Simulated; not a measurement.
**SnS2: tests of the settings**

The task here is to estimate one member of a computed series from the others.

Program: an electronic-structure code. Level of theory: DFT PBE, scalar-relativistic, plane waves, PAW. These are calculated values, not measurements.

### The system as given

Symmetry: P6_3mc, No. 186, hexagonal system. The conventional cell has a = 3.676 Å, b = 3.676 Å, c = 12.339 Å, α = 90.00°, β = 90.00°, γ = 120.00°. Sn (site symmetry 3m) is surrounded by 6 S at 2.58 Å. S (site symmetry 3m) has 3 Sn at 2.58 Å as nearest neighbours.

Coordinates:

```cif
data_structure
_symmetry_space_group_name_H-M 'P6_3mc'
_symmetry_Int_Tables_number 186
_cell_length_a 3.6758
_cell_length_b 3.6758
_cell_length_c 12.3389
_cell_angle_alpha 90.000
_cell_angle_beta 90.000
_cell_angle_gamma 120.000
_cell_volume 144.39
loop_
_atom_site_label
_atom_site_type_symbol
_atom_site_symmetry_multiplicity
_atom_site_Wyckoff_symbol
_atom_site_fract_x
_atom_site_fract_y
_atom_site_fract_z
_atom_site_occupancy
Sn1 Sn 2 b 0.33333 0.66667 0.62501 1
S1 S 2 b 0.66667 0.33333 0.74340 1
S2 S 2 a 0.00000 0.00000 0.00659 1
```

Source of the structure: the Materials Project (structure only). It is taken as it stands there.

### The base run, which the others are set against

File input.yaml:

```yaml
crystal:
  lattice:
    - [3.6758468805, 0.0, 0.0]
    - [-1.8379234402, 3.1833767789, 0.0]
    - [0.0, 0.0, 12.33894862]
  atoms:
    - { symbol: Sn, position: [0.33333333, 0.66666667, 0.62501007] }
    - { symbol: Sn, position: [0.66666667, 0.33333333, 0.12501007] }
    - { symbol: S, position: [0.66666667, 0.33333333, 0.74340412] }
    - { symbol: S, position: [0.33333333, 0.66666667, 0.24340412] }
    - { symbol: S, position: [0.0, 0.0, 0.00658781] }
    - { symbol: S, position: [0.0, 0.0, 0.50658781] }
basis:
  ecutwfc: 420
kpoints:
  mp_grid: { grid: [12, 12, 4] }
hamiltonian:
  xc: pbe
scf:
  occupations: { method: gaussian, width: 0.02 }
output:
  forces: true
  stress: true
  eigenvalues: true
  populations: true
  write_density: true
  write_potential: true
  elf: true
  volumetric_format: npy
```

Its results, from an earlier run: -2609.8187 eV/atom at zero smearing, pressure 2.19 GPa, largest force 0.233 eV/Å, gap on the mesh 1.43 eV, in 6 SCF cycles and 16 s.

The first run:

File input.yaml:

```yaml
crystal:
  lattice:
    - [3.6758468805, 0.0, 0.0]
    - [-1.8379234402, 3.1833767789, 0.0]
    - [0.0, 0.0, 12.33894862]
  atoms:
    - { symbol: Sn, position: [0.3333333333, 0.6666666667, 0.62501007] }
    - { symbol: Sn, position: [0.6666666667, 0.3333333333, 0.12501007] }
    - { symbol: S, position: [0.6666666667, 0.3333333333, 0.74340412] }
    - { symbol: S, position: [0.3333333333, 0.6666666667, 0.24340412] }
    - { symbol: S, position: [0.0, 0.0, 0.00658781] }
    - { symbol: S, position: [0.0, 0.0, 0.50658781] }
basis:
  ecutwfc: 420
kpoints:
  mp_grid: { grid: [1, 1, 1] }
hamiltonian:
  xc: pbe
scf:
  occupations: { method: gaussian, width: 0.02 }
output:
  forces: true
  stress: true
  eigenvalues: true
```

Started as:

```sh
dft run input.yaml --threads 1 --pin off --max-ram 2560MiB --backend cpu --events-out ev --progress --plain --runs-dir out
```

Steps of the session up to this table: K-point mesh: 1×1×1; K-point mesh set to 3×3×1; K-point mesh: 6×6×1; K-point mesh set to 6×6×2; K-point mesh: 12×12×2; K-point mesh: 18×18×6.

One table of the session follows, with a row left open; its other results are not shown here.

```
   mesh  ΔE (meV/atom)  pressure (GPa)  largest change of a force component (eV/Å)  gap on the mesh (eV)
  1×1×1           4121           29.47                                       0.411                 1.664
  3×3×1              ?               ?                                           ?                     ?
  6×6×1           5.60            2.24                                       0.031                 1.426
  6×6×2           1.86            2.22                                       0.006                 1.428
12×12×2           0.03            2.19                                       0.000                 1.428
12×12×4           0.00            2.19                                       0.000                 1.428
18×18×6           0.00            2.19                                       0.000                 1.418
```

Estimate the missing values for 3×3×1.

The run gave: ΔE (meV/atom): 106; pressure (GPa): 3.26; largest change of a force component (eV/Å): 0.141; gap on the mesh (eV): 1.966. In the column «ΔE (meV/atom)» it lies between 6×6×1 (5.60) and 1×1×1 (4121).

The times were taken beside other jobs on the same host; read them as orders of magnitude.

To keep in mind: ΔE: energy per atom at zero smearing, less that of the base run (12×12×4 mesh through Γ, Gaussian smearing of 0.02 eV). Warnings in the runs' records: symmetry narrowed by mesh.

Cost: 10 of the runs behind this (PBE single point; inputs of 6 atoms) took 0.69 to 40 s of wall time each (median 3.2 s), on one thread of Intel Xeon 6975P-C (Granite Rapids). The machines were shared, so the times are rough. The program was a development build.
